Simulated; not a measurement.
TaSeS:

```xyz
3
Lattice="3.4333 0.0000 0.0000 -1.7167 2.9733 0.0000 0.0000 0.0000 6.3999" Properties=species:S:1:pos:R:3 pbc="T T T"
Ta    0.0000    0.0000    0.0678
Se    1.7167    0.9911    4.7610
S     0.0000    1.9822    1.5712
```

The cell comes from a database or a generator and needn't be the stable form of this composition.

Base run:

| Property | Result |
| --- | --- |
| Program | unnamed code |
| Functional | PBEsol |
| Potentials or basis | all-electron LAPW, scalar-relativistic |
| Cutoff | 266 eV |
| Density cutoff | 1064 eV |
| Basis error allowed | 0.002 eV/atom |
| k mesh | 7 × 7 × 3 |
| Occupations | fermi-dirac, width 0.05 eV |
| Spin | no spin polarisation |

Its results: pressure -4.4 GPa; largest force 0.392 eV/Å.

**Question.** The run is repeated on the same cell with these changes: k mesh from 7 × 7 × 3 to 5 × 5 × 2; occupations from fermi-dirac, width 0.05 eV to fermi-dirac, width 0.03 eV. What comes out?

**Answer.** Pressure -4.0 GPa; largest force 0.622 eV/Å.

Caveats: some runs use coarse meshes; the k mesh is thin for a metal, which can move the energy by tens of meV per atom; this functional lacks dispersion, which binds the layers, so the pressure and a relaxed spacing across them are unreliable.

Not every run made on this cell is shown here.

Wall-clock times with 3 atoms in the input: PBEsol single point, 7.3 s; PBEsol band structure, 28 s. They ran on 2 threads of Arm Neoverse V1. Launch command: `dft run input.yaml --threads 2 --pin off --max-ram 8192MiB --backend cpu --events-out ev --progress --plain --runs-dir out`. This isn't a like-for-like benchmark. The hosts were shared, so the times are rough. The program was a development build.
